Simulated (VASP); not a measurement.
BaO, 4 atoms in the cell. Symmetry: P6_3/mmc, No. 194, hexagonal system. The conventional cell has a = 3.819 Å, b = 3.819 Å, c = 6.654 Å, α = 90.00°, β = 90.00°, γ = 120.00°. Ba (site symmetry -6m2) is surrounded by 6 O at 2.76 Å. O (site symmetry -3m) is surrounded by 6 Ba at 2.76 Å. The cell comes from a database or a generator and needn't be the stable form of this composition.

| Property | Result |
| --- | --- |
| Program | VASP 6.6.1 |
| Task | relaxation of cell and atoms |
| Functional | PBE |
| Potentials or basis | VASP PAW PBE potentials, release 64 (Ba_sv, O) |
| Cutoff | 600 eV |
| k mesh | 9 × 9 × 4 |
| Occupations | gaussian, width 0.02 eV |
| Spin | no spin polarisation |
| Dipole correction | no |
| Further INCAR settings | ALGO = Fast; EDIFF = 1e-06; IBRION = 2; EDIFFG = -0.005; NSW = 100; ISIF = 3 |

Potentials or basis: VASP PAW PBE potentials, release 64 (Ba_sv, O).

Command:

```console
$ cat potpaw_PBE.64/Ba_sv/POTCAR potpaw_PBE.64/O/POTCAR > POTCAR
$ mpirun -np 1 vasp_std > vasp.out
```

Hardware: 1 thread of Intel(R) Xeon(R) 6975P-C (Granite Rapids) (shared host).

Q: How long does it take, and how much memory?

A: Wall time 110 s on 1 thread of Intel(R) Xeon(R) 6975P-C (Granite Rapids), with other jobs on the host, peak memory 0.28 GiB. Counts: scf iterations 50, k points 36, ion steps 5.
